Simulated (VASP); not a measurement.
BaLiF3:

```
CELL_PARAMETERS angstrom
3.98858 0.00000 0.00000
0.00000 3.98858 0.00000
0.00000 0.00000 3.98858
ATOMIC_POSITIONS crystal
Ba 0.00000 0.00000 0.00000
Li 0.50000 0.50000 0.50000
F 0.00000 0.50000 0.50000
F 0.50000 0.50000 0.00000
F 0.50000 0.00000 0.50000
```

The cell comes from a database or a generator and needn't be the stable form of this composition.

| Quantity | Value |
| --- | --- |
| Program | VASP 6.6.1 |
| Task | relaxation of cell and atoms |
| Functional | RPBE |
| Potentials or basis | VASP PAW PBE potentials, release 64 (Ba_sv, Li_sv, F) |
| Cutoff | 600 eV |
| k mesh | 8 × 8 × 8 |
| Occupations | gaussian, width 0.03 eV |
| Spin | no spin polarisation |

At the start: pressure 7.3 GPa; volume 12.69 Å³/atom.

Question: Where does the relaxation end?

Answer: Over 4 steps the energy falls by 28.1 meV/atom and the volume is 14.06 Å³/atom (+10.8 %); space group Pm-3m (No. 221, to 0.05 Å).

The path:
```
step  energy change (eV)  largest force (eV/Å)  pressure (GPa)  volume (Å³)
   1              0.0000                0.0000            7.26        63.45
   2             -0.1353                0.0000            1.19        68.88
   3             -0.1404                0.0000           -0.12        70.44
   4             -0.1405                0.0000            0.00        70.29
```

Final structure:
```yaml
crystal:
  lattice:
    - [4.12701, 0.00000, 0.00000]
    - [0.00000, 4.12701, 0.00000]
    - [0.00000, 0.00000, 4.12701]
  atoms:
    - { symbol: Ba, position: [0.00000, 0.00000, 0.00000] }
    - { symbol: Li, position: [0.50000, 0.50000, 0.50000] }
    - { symbol: F, position: [0.00000, 0.50000, 0.50000] }
    - { symbol: F, position: [0.50000, 0.50000, 0.00000] }
    - { symbol: F, position: [0.50000, 0.00000, 0.50000] }
```

Caveat: the cutoff is under 1.25 times the usual one of these potentials, so pressure, stress and relaxed cells hold a basis-set (Pulay) error; the PAW data sets were made with another functional, which shifts forces and pressure a little.

The RPBE cell relaxation behind this (5 atoms in its input) took 58 s on one MPI rank of Intel Xeon Platinum 8488C (Sapphire Rapids). Launch command: `mpirun -np 1 vasp_std > vasp.out`. The host was shared, so the time is rough.
